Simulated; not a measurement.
A crystal relaxed with r2SCAN in a plane-wave code has space group R-3m:H (No. 166) and a = 5.736 Å, c = 26.857 Å.

| atom | site | x | y | z |
| --- | --- | --- | --- | --- |
| K | 6c | 0.3333 | 0.6667 | 0.8751 |
| K | 6c | 0.6667 | 0.3333 | 0.7168 |
| Zn | 3a | 0.0000 | 0.0000 | 0.0000 |
| Xx | 6c | 0.3333 | 0.6667 | 0.7518 |

The r2SCAN gap is indirect, 1.13 eV (F to Γ), below the direct gap of 1.19 eV at Γ. The HSE06 gap is indirect, 1.38 eV (F to Γ), below the direct gap of 1.43 eV at Γ. PBE gives an indirect gap of 0.78 eV, from F to Γ; the least direct gap is 0.84 eV at Γ. Meshes: r2SCAN 6×6×6, HSE06 4×4×4, PBE 6×6×6. r2SCAN's ε∞ is 4.0 along x and y, 5.5 along z.

Problem. Which element is Xx?
A. P
B. As
C. Bi
D. N

Solution. B. Xx is As: a 7-atom cell of K4ZnAs2 from a published structure. K has 4 As at 3.31–3.48 Å; K has 3 As at 3.44 Å and 3 Zn at 3.57 Å; Zn has 2 As at 2.29 Å and 6 K at 3.57 Å; As has 1 Zn at 2.29 Å and 7 K at 3.31–3.48 Å.

Computed at 0 K without zero-point motion; spin polarisation is off.

The runs are scalar-relativistic, without spin-orbit coupling.

For a response run the program warns that the ground state's bands aren't all converged, so ε∞ carries an extra error.
